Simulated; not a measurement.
## C under pressure

Theory: DFT PBE, scalar-relativistic, plane waves, PAW. Cutoff 420 eV, 18×18×6 k-points (Γ-centred), Fermi-Dirac smearing of 0.15 eV. No spin polarisation. Phonons by linear response, acoustic sum rule imposed.

Equilibrium structure at this level:
```yaml
crystal:
  lattice:
    - [1.23328, -2.13606, 0.00000]
    - [1.23328, 2.13606, 0.00000]
    - [0.00000, 0.00000, 8.73904]
  atoms:
    - { symbol: C, position: [0.08333, 0.91667, 0.75003] }
    - { symbol: C, position: [0.58333, 0.41667, 0.24997] }
    - { symbol: C, position: [0.91667, 0.08333, 0.24997] }
    - { symbol: C, position: [0.41667, 0.58333, 0.75003] }
```

In a metal, frequencies and elastic constants depend on the k mesh and the smearing, soft modes and shear constants most. The crystal is built of layers and no dispersion correction was added, so the binding between them is poorly described, and with it their spacing and whatever depends on it.

Optical modes at Γ (cm⁻¹) at zero pressure: 5i, 9, 23, 872, 872, 1548, 1549, 1549, 1549.

Task: Under hydrostatic pressure the same modes lie at 45i, 65, 171, 865, 869, 1582, 1585, 1586, 1602 cm⁻¹. What is the pressure, and how much has the cell shrunk?

Result: 6 GPa; the volume is 26.9 % smaller.

This form isn't the element's structure at ambient conditions. The bands only touch here, so at this level the crystal is a zero-gap semiconductor or semimetal, not an ordinary metal.

Timing: of two timed runs behind this (PBE phonon), the shorter needed 22 s of wall time and the longer 42 s, on one thread of AMD EPYC 9R45 (Zen 5) or Intel Xeon 6975P-C (Granite Rapids). Launch command: `dft run input.yaml --threads 1 --pin off --max-ram 3072MiB --backend cpu --events-out ev --progress --plain --runs-dir out`. The hosts were shared with other jobs. The program was a development build.
